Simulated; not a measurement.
# LiBi: strain energy, fitted

LiBi, P4/mmm, a = 3.349 Å, c = 4.306 Å. The structure is a Materials Project entry; whether it is the stable form wasn't checked. The program: PBE, PAW, 420 eV, Γ-centred 12×12×10 mesh on 2 atoms, Gaussian smearing 0.10 eV; no spin polarisation. Series: equal strain along all axes, cell held, atoms fixed by symmetry; x is the strain in per cent. y is the free energy over the unstrained cell, V0 = 24.149 Å³/atom.

```tsv
x (%)	y (meV/atom)
-3.0	?
-2.0	10.70
-1.0	2.58
0.0	0.00
1.0	2.42
2.0	9.33
3.0	20.32
```

**Question.** Fit y = c2 x² + c3 x³ to the other rows, turn c2 into a modulus, and predict the missing energy.

**Answer.** Least squares on the rows shown. y = 2.5064 x² − 0.083280 x³. In eV per unit strain² c2 is 25.06; the stiffness is B for this strain (E = 9/2 B V0 ε², shape held): 2 × 25.06 × 160.2 / (9 × 24.149) = 37 GPa. At x = -3.0 the fit asked for gives 24.81 meV/atom. The run gave 24.95 meV/atom, so the fit is 0.14 meV/atom too low, a small miss on the scale of the series.

Spin–orbit coupling is left out, which can shift energies with elements as heavy as these.

Cost: 7 of the runs behind this (PBE single point; inputs of 2 atoms) took 7.7 to 9 s of wall time each (median 8.4 s), on one thread (processor not recorded). The program was a development build.
